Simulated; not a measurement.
Crystal: Rh.

```
Rh
1.0
     0.00000    1.89785    1.89785
     1.89785    0.00000    1.89785
     1.89785    1.89785    0.00000
Rh
1
Direct
  0.00000 0.00000 0.00000
```

Base run:

* Program: an electronic-structure code
* Functional: PBEsol
* Potentials or basis: all-electron LAPW, scalar-relativistic
* Cutoff: 278 eV
* Density cutoff: 1112 eV
* Basis error allowed: 0.001 eV/atom
* k mesh: 12 × 12 × 12
* Occupations: fermi-dirac, width 0.05 eV
* Spin: no spin polarisation

Its results: pressure -3.7 GPa.

Question: The run is repeated on the same cell with these changes: functional from PBEsol to r2SCAN. What comes out?

Answer: Pressure 0.9 GPa.

Not every run made on this cell is shown here.

Wall time of the runs: PBEsol single point, 6.3 s; r2SCAN band structure, 8.7 s. They ran on one thread of Arm Neoverse V2. Each time covers all that its run computed. The hosts were shared, and the program was a development build.
